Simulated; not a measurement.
Method: DFT PBE, scalar-relativistic, plane waves, PAW. All cells share a 420 eV cutoff and Γ-centred k meshes spaced at most about 0.3 Å⁻¹ (2π included). No spin polarisation.

All energies are static (0 K, no zero-point motion).

Compare these two cells of LiCl, each relaxed at this level.

A.

```cif
data_structure
_symmetry_space_group_name_H-M 'F-43m'
_symmetry_Int_Tables_number 216
_cell_length_a 5.5157
_cell_length_b 5.5157
_cell_length_c 5.5157
_cell_angle_alpha 90.000
_cell_angle_beta 90.000
_cell_angle_gamma 90.000
_cell_volume 167.80
loop_
_atom_site_label
_atom_site_type_symbol
_atom_site_symmetry_multiplicity
_atom_site_Wyckoff_symbol
_atom_site_fract_x
_atom_site_fract_y
_atom_site_fract_z
_atom_site_occupancy
Li1 Li 4 a 0.00000 0.00000 0.00000 1
Cl1 Cl 4 c 0.25000 0.25000 0.25000 1
```

B.

```cif
data_structure
_symmetry_space_group_name_H-M 'I4/mcm'
_symmetry_Int_Tables_number 140
_cell_length_a 8.3395
_cell_length_b 8.3395
_cell_length_c 5.1870
_cell_angle_alpha 90.000
_cell_angle_beta 90.000
_cell_angle_gamma 90.000
_cell_volume 360.74
loop_
_atom_site_label
_atom_site_type_symbol
_atom_site_symmetry_multiplicity
_atom_site_Wyckoff_symbol
_atom_site_fract_x
_atom_site_fract_y
_atom_site_fract_z
_atom_site_occupancy
Li1 Li 8 h 0.14230 0.64230 0.00000 1
Cl1 Cl 8 h 0.15152 0.34848 0.00000 1
```

Question: Which is lower in energy, and by how much?

Answer: A is lower, by 37 meV/atom. A has the zinc blende type, space group F-43m (No. 216), 21.0 Å³/atom and a gap of 5.96 eV on its mesh; B has space group I4/mcm (No. 140), 22.5 Å³/atom and a gap of 5.42 eV. Counting Cl atoms around Li (those within 1.25 times the shortest such distance or 1.15 times the sum of covalent radii), A has Li 4 and B has Li 5. The denser one is the lower, and pressure would at first widen the difference. In A, around Li lie 4 Cl at 2.39 Å; around Cl lie 4 Li at 2.39 Å. In B, Li is surrounded by 5 Cl at 2.43–2.60 Å; Cl has 5 Li at 2.43–2.60 Å. Both come from invented guesses. Shaken at random and relaxed again, A came back. The lowest form computed isn't among them: it has the wurtzite type, space group P6_3mc (No. 186), 21.0 Å³/atom, is reached from a Materials Project cell and lies 4 meV/atom below the best shown. Checks on A: no imaginary mode on a 4×4×4 q mesh.

Kohn–Sham gaps at this level usually fall short of measured ones. Cells without such a test can be saddle points. Some candidate types were left out of the draw beforehand, so a known form may be missing.
